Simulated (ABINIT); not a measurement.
Runs of ABINIT 10.8.3 (patched build) on HfS2. It takes space group P-3m1 (No. 164, trigonal). Conventional cell: a = 3.640 Å, b = 3.640 Å, c = 6.056 Å, α = 90.00°, β = 90.00°, γ = 120.00°. Around Hf (site symmetry -3m) lie 6 S at 2.54 Å. Around S (site symmetry 3m) lie 3 Hf at 2.54 Å. The cell is a database's computed one.

| task | level | potentials or basis | k mesh | cutoff (eV) | fine-grid cutoff | mesh quality | gap on the mesh (eV) | pressure (GPa) | largest force (eV/Å) |
| --- | --- | --- | --- | --- | --- | --- | --- | --- | --- |
| single point | LDA | JTH PAW LDA v2.0 | 3 × 3 × 2 | 544 | 1088.46 eV | coarse | 1.19 | -3.5 | 0.41 |
| band structure | BLYP | JTH PAW PBE v2.0 | 8 × 8 × 5 | 544 | 1088.46 eV | not flagged | 1.25 | (a) | 0.39 |
| single point | PBEsol | JTH PAW PBE v2.0 | 10 × 10 × 6 | 544 | 1088.46 eV | not flagged | 1.11 | -1.7 | 0.05 |
| band structure | revPBE | JTH PAW PBE v2.0 | 8 × 8 × 5 | 544 | 1088.46 eV | not flagged | 1.27 | 3.2 | 0.23 |
| single point | r2SCAN | JTH PAW PBE v2.0 | 5 × 5 × 3 | 653 | 1251.72 eV | not flagged | 1.66 | 0.7 | 0.01 |
| band structure | LDA | JTH PAW LDA v2.0 | 8 × 8 × 5 | 544 | 1088.46 eV | not flagged | 1.06 | -4.3 | 0.26 |
| band structure | WC | JTH PAW PBE v2.0 | 8 × 8 × 5 | 544 | 1088.46 eV | not flagged | (b) | -1.5 | 0.03 |
| band structure | AM05 | JTH PAW PBE v2.0 | 8 × 8 × 5 | 544 | 1088.46 eV | not flagged | 1.15 | -1.5 | 0.13 |
| band structure | RPBE | JTH PAW PBE v2.0 | 8 × 8 × 5 | 544 | 1088.46 eV | not flagged | 1.29 | 3.8 | 0.27 |
| band structure | LDA-PZ | JTH PAW LDA v2.0 | 8 × 8 × 5 | 544 | 1088.46 eV | not flagged | 1.06 | -4.2 | 0.25 |
| band structure | HCTH407 | JTH PAW PBE v2.0 | 8 × 8 × 5 | 544 | 1088.46 eV | not flagged | 1.40 | 1.8 | 0.26 |
| band structure | LDA-Teter | JTH PAW LDA v2.0 | 8 × 8 × 5 | 544 | 1088.46 eV | not flagged | 1.06 | -4.2 | 0.26 |

Alike in all rows: no spin polarisation; cell as given; smearing fermi-dirac 0.05 eV.

Problem. Estimate the missing entries.

Solution. (a) 5.3; (b) 1.14.

Caveats: some runs use coarse meshes; spin-orbit coupling is left out, which moves the levels of the heavy elements; the PAW data sets were made with another functional, which shifts forces and pressure a little (some runs); this functional lacks dispersion, which binds the layers, so the pressure and a relaxed spacing across them are unreliable (some runs); an odd mesh through Γ misses points on the zone boundary, where band edges often lie (some runs).

A k mesh can miss the band edges, and the runs leave out spin-orbit coupling on Hf.

Runs at the PBE level aren't shown here.

Time and hardware: 12 timed runs behind this (inputs of 3 atoms) took 6.1 s to 2.2 min of wall time each (median 98 s), on one thread of Arm Neoverse V1 or Arm Neoverse V2. For example: LDA single point, 6.1 s; PBEsol single point, 76 s; BLYP band structure, 87 s; LDA-Teter band structure, 1.7 min; AM05 band structure, 1.9 min; LDA band structure, 2.2 min. Launch command: `abinit run.abi > log 2>&1`. This isn't a like-for-like benchmark. The hosts were shared with other jobs, which can slow a run.
